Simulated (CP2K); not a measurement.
The system is GaAs.

```xyz
4
Lattice="3.9936 0.0000 0.0000 -1.9968 3.4586 0.0000 0.0000 0.0000 6.5861" Properties=species:S:1:pos:R:3 pbc="T T T"
As    1.9968    1.1529    5.7564
As    0.0000    2.3057    2.4633
Ga    1.9968    1.1529    3.2929
Ga    0.0000    2.3057    6.5860
```

Measurements of this composition are mostly on another form, of space group No. 216.

Base run:

```yaml
Program: CP2K 2026.2
Functional: PBE
Potentials_or_basis: POTENTIAL_UZH As GTH-PBE-q5, Ga GTH-PBE-q13; TZVP-MOLOPT-PBE-GTH basis
Density_cutoff: 6123 eV
k_mesh: 8 × 8 × 4
Occupations: fermi-dirac, width 0.0259 eV
Spin: no spin polarisation
```

Its results: band gap on the k mesh 0.42 eV, direct; pressure 3.5 GPa.

Problem. The run is repeated on the same cell with these changes: functional from PBE to PBEsol; ngrids from 4 to 5. What comes out?

Solution. Band gap on the k mesh 0.32 eV, direct; pressure 1.3 GPa.

Caveats: the basis of atomic orbitals isn't converged, which shifts pressures, moduli and gaps; the potentials were made for another functional, which shifts forces and pressure (some runs).

Wall time of the runs with 4 atoms in the input: PBEsol band structure, 27 s; PBE band structure, 31 s. They ran on 2 threads of AMD EPYC 9R45 (Zen 5). Launch command: `OMP_NUM_THREADS=2 cp2k.psmp -i gaas_bands.inp -o gaas_bands.out`. Each time covers all that its run computed. The hosts were shared, so the times are rough.
